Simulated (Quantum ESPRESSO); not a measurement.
PIr2:

```
Ir P
1.0
     0.00000    2.76750    2.76750
     2.76750    0.00000    2.76750
     2.76750    2.76750    0.00000
Ir P
2 1
Direct
  0.75000 0.75000 0.75000
  0.25000 0.25000 0.25000
  0.00000 0.00000 0.00000
```

Base run:

```yaml
Program: Quantum ESPRESSO 7.5
Functional: PBEsol
Potentials_or_basis: GBRV 1.5 PBEsol
Cutoff: 612 eV
Density_cutoff: 4898 eV
k_mesh: 8 × 8 × 8
Occupations: fermi-dirac, width 0.05 eV
Spin: no spin polarisation
```

Its results: band gap on the k mesh none (metal or under the smearing width); pressure -0.3 GPa.

Task: The run is repeated on the same cell with these changes: functional from PBEsol to LDA; potentials or basis from GBRV 1.5 PBEsol to GBRV 1.5 LDA. What comes out?

Result: Band gap on the k mesh none (metal or under the smearing width); pressure -4.6 GPa.

Caveats: some levels on the path didn't converge (some runs); spin-orbit coupling is left out, which moves the levels of the heavy elements (some runs).

Wall time of the runs with 3 atoms in the input: PBEsol single point, 14 s; LDA band structure, 41 s. They ran on 2 MPI ranks of Arm Neoverse V2. This isn't a like-for-like benchmark. The hosts were shared, so the times are rough.
